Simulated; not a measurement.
The system is Gd2CCl.

```
CELL_PARAMETERS angstrom
1.84853 1.06725 6.85772
-1.84853 1.06725 6.85772
0.00000 -2.13450 6.85772
ATOMIC_POSITIONS crystal
Gd 0.22949 0.22949 0.22949
Gd 0.77051 0.77051 0.77051
Cl 0.00000 0.00000 0.00000
C 0.50000 0.50000 0.50000
```

The cell comes from a database or a generator and needn't be the stable form of this composition.

Alike in all runs: program unnamed; functional PBE; potentials or basis built-in PAW; cutoff 420 eV (not typed: the program's choice for these potentials); k mesh 8 × 8 × 8; occupations fermi-dirac, width 0.05 eV.

Starts and where they ended:

| start | free energy over the lowest (meV/atom) | net moment (μB) | site or absolute moments (μB) | gap |
| --- | --- | --- | --- | --- |
| collinear spin, ferrimagnetic start of up to 7 μB | 4.1 | 0.00 | Gd +6.86, -6.86; Cl -0.00; C -0.00 | none (metal or under the smearing width) |
| collinear spin, ferromagnetic start of up to 7 μB | 0.0 | 14.23 | Gd +6.89; Cl +0.00; C -0.10 | none (metal or under the smearing width) |
| collinear spin, antiferromagnetic start of up to 7 μB | 4.1 | 0.00 | Gd +6.86, -6.86; Cl +0.00; C -0.00 | none (metal or under the smearing width) |
| collinear spin, random start of up to 4.32 μB | 0.0 | 14.23 | Gd +6.89; Cl +0.00; C -0.10 | none (metal or under the smearing width) |
| no spin polarisation | 3713.2 | - | - | none (metal or under the smearing width) |

The spin-polarised runs without a constraint all converged, yet they end up to 4 meV/atom apart: a converged run can sit in a state that isn't the lowest. Allowing spin polarisation gains 3713 meV/atom. A still lower state may exist.

Caveats: without U or exact exchange the f levels are misplaced, which can close gaps and shift moments and volumes; spin-orbit coupling is left out, which moves the levels of the heavy elements (some runs); the magnetic or orbital state may not be the lowest (some runs); an odd number of electrons without spin polarisation forces a metal (some runs); a magnetic or distorted state may lie lower (some runs).

Timing: 5 timed runs behind this (PBE single point; inputs of 4 atoms) needed 9.7 to 78 s of wall time each (median 41 s), on 2 threads of Arm Neoverse V1. Launch command: `dft run input.yaml --threads 2 --pin off --max-ram 5632MiB --backend cpu --events-out ev --progress --plain --runs-dir out`. The hosts were shared, and the program was a development build.
